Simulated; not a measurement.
Runs of the program on ZrBrN. It takes space group Pmmn (No. 59, orthorhombic). Conventional cell: a = 3.620 Å, b = 4.119 Å, c = 9.022 Å, α = 90.00°, β = 90.00°, γ = 90.00°. Zr (site symmetry mm2) has 4 N at 2.15 Å as nearest neighbours. Br (site symmetry mm2) has 2 Zr at 2.77 Å as nearest neighbours. N (site symmetry mm2) is surrounded by 4 Zr at 2.15 Å. The cell is a database's computed one.

```tsv
task	level	cutoff (eV)	basis error allowed	gap on the mesh (eV)	pressure (GPa)	largest force (eV/Å)
band structure	r2SCAN	294	0.002 eV/atom	2.21	-0.1	(a)
band structure	LDA	294	0.002 eV/atom	1.73	-4.5	(b)
single point	PBEsol	318	0.001 eV/atom	1.75	-2.1	0.23
band structure	PBEsol	294	0.002 eV/atom	1.75	-2.1	0.23
```

Alike in all rows: potentials or basis all-electron LAPW, scalar-relativistic; no spin polarisation; cell as given; k mesh 7 × 7 × 3; smearing fermi-dirac 0.05 eV.

Question: Estimate the missing entries.

Answer: (a) 0.04; (b) 0.36.

Caveats: this functional lacks dispersion, which binds the layers, so the pressure and a relaxed spacing across them are unreliable (some runs); an odd mesh through Γ misses points on the zone boundary, where band edges often lie (some runs).

A k mesh can miss the band edges, and the runs leave out spin-orbit coupling on Br, Zr.

Wall-clock times with 6 atoms in the input: LDA band structure, 16 s; PBEsol band structure, 16 s; r2SCAN band structure, 16 s; PBEsol single point, 20 s. They ran on 4 threads of Intel Xeon 6975P-C (Granite Rapids). The times give a sense of scale, and aren't a controlled comparison. The hosts were shared, and the program was a development build.
